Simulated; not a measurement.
CdO: the effect of target pressure

The system is CdO.

```
Cd O
1.0
     3.64389    0.00000    0.00000
    -1.82195    3.15571    0.00000
     0.00000    0.00000    5.72849
Cd O
2 2
Direct
  0.33333 0.66667 0.99866
  0.66667 0.33333 0.49866
  0.33333 0.66667 0.38624
  0.66667 0.33333 0.88624
```

Measurements of this composition are mostly on another form, of space group No. 225.

Alike in all runs:

- Program: an electronic-structure code
- Task: relaxation of cell and atoms
- Functional: PBE
- Potentials or basis: built-in PAW
- Cutoff: 420 eV (not typed: the program's choice for these potentials)
- k mesh: 8 × 8 × 5
- Occupations: fermi-dirac, width 0.05 eV
- Spin: no spin polarisation

Each run relaxes the cell or the atoms first.

| target pressure | relaxed volume (Å³/atom) |
| --- | --- |
| 0 GPa | 16.90 |
| 2 GPa | 16.55 |
| 5 GPa | 16.04 |
| 10 GPa | 14.67 |
| 20 GPa | ? |
| 30 GPa | 13.18 |

**Question.** What does the run with target pressure 20 GPa give?

**Answer.** Relaxed volume 13.82 Å³/atom.

Worked out: A parabola through the other rows of the relaxed volume, of slope -0.0828 Å³/atom per GPa there, gives 13.54 Å³/atom, against the run's 13.82.

Caveats: the plane-wave basis is chosen anew once the cell has moved, so the energies of steps on either side of that aren't comparable; the volume moved by over 15 % (some runs).

Cost: 6 timed runs behind this (PBE cell relaxation; inputs of 4 atoms) took 6.6 to 32 s of wall time each (median 23 s), on 2 threads of Arm Neoverse V2. Launch command: `dft run input.yaml --threads 2 --pin off --max-ram 5632MiB --backend cpu --events-out ev --progress --plain --runs-dir out`. The hosts were shared, so the times are rough. The program was a development build.
